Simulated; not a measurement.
# Computed properties of SbO₂ (C2/c)

All numbers come from an electronic-structure code. Calculated for a static, non-magnetic cell.

SbO₂ (C2/c) from a database of computed structures, relaxed with r2SCAN. Space group C2/c (No. 15), monoclinic; conventional cell a = 12.125 Å, b = 4.864 Å, c = 5.405 Å, β = 104.2°, 12.88 Å³ an atom. Around Sb lie 4 O at 2.03–2.21 Å; around Sb lie 6 O at 1.97–2.02 Å; around O lie 3 Sb at 2.02–2.21 Å; around O lie 2 Sb at 1.97 Å.

```cif
data_structure
_symmetry_space_group_name_H-M 'C2/c'
_symmetry_Int_Tables_number 15
_cell_length_a 12.1253
_cell_length_b 4.8641
_cell_length_c 5.4054
_cell_angle_alpha 90.000
_cell_angle_beta 104.219
_cell_angle_gamma 90.000
_cell_volume 309.04
loop_
_atom_site_label
_atom_site_type_symbol
_atom_site_symmetry_multiplicity
_atom_site_Wyckoff_symbol
_atom_site_fract_x
_atom_site_fract_y
_atom_site_fract_z
_atom_site_occupancy
Sb1 Sb 4 e 0.00000 0.71244 0.75000 1
Sb2 Sb 4 c 0.25000 0.25000 0.00000 1
O1 O 8 f 0.40624 0.08762 0.03432 1
O2 O 8 f 0.30760 0.55166 0.82393 1
```

Gaps on the r2SCAN cell, each the least over its mesh and the special points:
```
  level  k mesh  gap (eV)      kind                                          edges  least direct gap (eV)
PBE+SOC   6×6×6      2.36  indirect  (0.094, 0.094, 0.115) → (0.307, 0.307, 0.031)                   2.46
 r2SCAN   6×6×6      2.82  indirect  (0.094, 0.094, 0.115) → (0.307, 0.307, 0.031)                   2.93
  HSE06   4×4×4      3.51  indirect  (0.094, 0.094, 0.115) → (0.307, 0.307, 0.031)                   3.62
   PBE0   4×4×4      4.23  indirect  (0.094, 0.094, 0.115) → (0.307, 0.307, 0.031)                   4.35
```
Wave cutoffs: 420 eV, 500 eV (r2SCAN).
Points off the special ones are mesh points or PBE's searched band edges, reused at the other levels. PBE's own run along the path (2.38 eV) came before the search for the edges and missed one, so it isn't listed.

The HSE06 gap is indirect, 3.51 eV (k = (0.094, 0.094, 0.115) to k = (0.307, 0.307, 0.031)), below the direct gap of 3.62 eV at k = (0.094, 0.094, 0.115).

All these functionals give a gap of the same kind, indirect.

r2SCAN (ground state on 6×6×4): The electronic dielectric tensor ε∞ is a tensor with principal values 4.43, 4.79, 5.15. Born charges, averaged over directions: Sb +4.13 to +5.32, O -2.47 to -2.26 e. The program notes that the ground state's band table doesn't vouch for all the bands that the response reads.

Only the levels marked +SOC include spin-orbit coupling.

Coordinates of k points refer to the reciprocal vectors of the primitive cell of the runs.

The meshes of the hybrids are coarse, so their gaps aren't converged to the digits shown.

Cost: 8 timed runs behind this (inputs of 12 atoms) took 20 s to 3 min of wall time each (median 1.7 min), on one NVIDIA H100 GPU, with 2 threads of AMD EPYC 7R13 (Zen 3). For example: PBE band structure, 20 s; r2SCAN single point, 25 s; r2SCAN relaxation, 81 s; HSE06 single point, 2.1 min; PBE0 single point, 2.2 min; PBE relaxation, 2.5 min. Each time covers all that its run computed. The hosts were shared, so the times are rough. The program was a development build.
